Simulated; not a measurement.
SiH2Cl2 on the (100) surface of LiF, space group Fm-3m (No. 225) (top face towards +c; held atoms: 1, 2, 3, 4, 5, 6, 7, 8, 9, 10, 11, 12, 13, 14, 15, 16), one molecule per 32.0 Å². Starting structure (random tilt, lowest atom H over a bridge Li-F site; the molecule's atoms stand last):

```xyz
37
Lattice="5.6574 0.0000 0.0000 0.0000 5.6574 0.0000 0.0000 0.0000 26.8309" Properties=species:S:1:pos:R:3 pbc="T T T"
Li    1.4144    1.4144    8.0000
Li    1.4144    4.2431    8.0000
Li    4.2431    1.4144    8.0000
Li    4.2431    4.2431    8.0000
F     2.8287    2.8287    8.0000
F     2.8287    0.0000    8.0000
F     0.0000    2.8287    8.0000
F     0.0000    0.0000    8.0000
Li    2.8287    2.8287   10.0002
Li    2.8287    0.0000   10.0002
Li    0.0000    2.8287   10.0002
Li    0.0000    0.0000   10.0002
F     4.2431    4.2431   10.0002
F     4.2431    1.4144   10.0002
F     1.4144    4.2431   10.0002
F     1.4144    1.4144   10.0002
Li    4.2431    4.2431   12.0132
Li    4.2431    1.4144   12.0132
Li    1.4144    4.2431   12.0132
Li    1.4144    1.4144   12.0132
F     0.0000    0.0000   12.0008
F     0.0000    2.8287   12.0008
F     2.8287    0.0000   12.0008
F     2.8287    2.8287   12.0008
Li    0.0000    0.0000   13.9752
Li    0.0000    2.8287   13.9752
Li    2.8287    0.0000   13.9752
Li    2.8287    2.8287   13.9752
F     1.4144    1.4144   14.0490
F     1.4144    4.2431   14.0490
F     4.2431    1.4144   14.0490
F     4.2431    4.2431   14.0490
Cl    4.7066    7.4394   17.4354
Si    3.4993    5.7430   17.6570
Cl    4.2099    4.5838   19.2493
H     2.1158    6.1585   17.9323
H     3.5359    4.9502   16.4190
```

These are results of an electronic-structure code, DFT PBE+D3(BJ), scalar-relativistic, plane waves, PAW, not measurements. Plane waves to 420 eV, a k mesh through Γ of 3×3×1 on the computed 37-atom cell and Gaussian smearing (0.05 eV); no spin polarisation. The cell repeats along c with a dipole correction in the vacuum.

E_ads is per molecule, from the clean relaxed slab and the free relaxed molecule; negative means bound; no zero-point or thermal terms, forces under 0.04 eV/Å, and the free molecule is spin-polarised where open-shell. Heights count from the highest slab atom.

Task: How strongly does it adsorb?

Result: -0.50 eV.

Task: Does the molecule survive, and how close does it come to the surface?

Result: It stays whole. Its lowest atom lies 2.31 Å over the highest slab atom; shortest contacts H–Li 2.60 Å, Cl–Li 2.84 Å.

Task: How does the dipole along +c change?

Result: The dipole changes by -0.138 e·Å a cell.

Each end is the local minimum that its start leads to.

Wall times, where recorded: PBE+D3(BJ) cell relaxation (2 atoms), 3.1 s on 2 threads; PBE+D3(BJ) single point (3 runs, 5 to 37 atoms), 1.9 to 19 s each on 4 threads; PBE+D3(BJ) relaxation (5 runs, 5 to 37 atoms), 11 s to 6.6 min each on 4 threads. They ran on various Arm Neoverse and Intel Xeon processors. Launch command of the longest: `dft run input.yaml --threads 4 --pin off --max-ram 10240MiB --backend cpu --events-out ev --progress --plain --runs-dir out`. This isn't a like-for-like benchmark. The hosts were shared, and the program was a development build.
